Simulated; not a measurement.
Rigid (001) slab of CaSi2, space group P-3m1 (No. 164):

```
CELL_PARAMETERS angstrom
3.89385 0.00000 0.00000
-1.94693 3.37218 0.00000
0.00000 0.00000 24.82030
ATOMIC_POSITIONS crystal
Si 0.33333 0.66667 0.34246
Si 0.66667 0.33333 0.37683
Ca 0.00000 0.00000 0.45894
Si 0.33333 0.66667 0.54205
Si 0.66667 0.33333 0.57144
Ca 0.00000 0.00000 0.64826
```

Theory: DFT PBE, scalar-relativistic, plane waves, PAW. Plane waves to 420 eV, a k mesh through Γ of 9×9×1 on the computed 7-atom cell and Gaussian smearing (0.10 eV); no spin polarisation. A dipole correction removes the field between periodic images along c.

An adatom of F is held over the places (i/6, j/6) of the 1×1 surface cell, counted from the highest atom (Ca), and only its height relaxes; one adatom per 13.1 Å².

Q: What is the energy landscape, counted from the lowest point of this grid?

A: Energies in eV:

```
i j=0   j=1   j=2   j=3   j=4   j=5
0  1.74  1.55  0.97  0.35  0.97  1.55
1  1.55  1.55  1.13  0.36  0.36  1.13
2  0.97  1.20  0.97  0.36  0.00  0.36
3  0.35  0.61  0.61  0.35  0.36  0.36
4  0.97  0.61  0.51  0.61  0.97  1.13
5  1.55  1.20  0.61  0.61  1.20  1.55
```

Heights over the highest slab atom in Å:

| i | j=0 | j=1 | j=2 | j=3 | j=4 | j=5 |
| --- | --- | --- | --- | --- | --- | --- |
| 0 | 1.89 | 1.79 | 1.46 | 1.07 | 1.46 | 1.79 |
| 1 | 1.79 | 1.79 | 1.57 | 1.10 | 1.10 | 1.57 |
| 2 | 1.46 | 1.58 | 1.46 | 1.10 | 0.85 | 1.10 |
| 3 | 1.07 | 1.16 | 1.16 | 1.07 | 1.10 | 1.10 |
| 4 | 1.46 | 1.16 | 1.02 | 1.16 | 1.46 | 1.57 |
| 5 | 1.79 | 1.58 | 1.16 | 1.16 | 1.58 | 1.79 |

Spin polarisation was left out, and a magnetic state may lie lower.

Wall times, where recorded: PBE cell relaxation (3 atoms), 39 s on one thread of Arm Neoverse V1; PBE relaxation (11 runs, 6 to 7 atoms), 46 s to 4.1 min each on one thread (processor not recorded). Each time covers all that its run computed. Some hosts were shared, so the times are rough. The program was a development build.
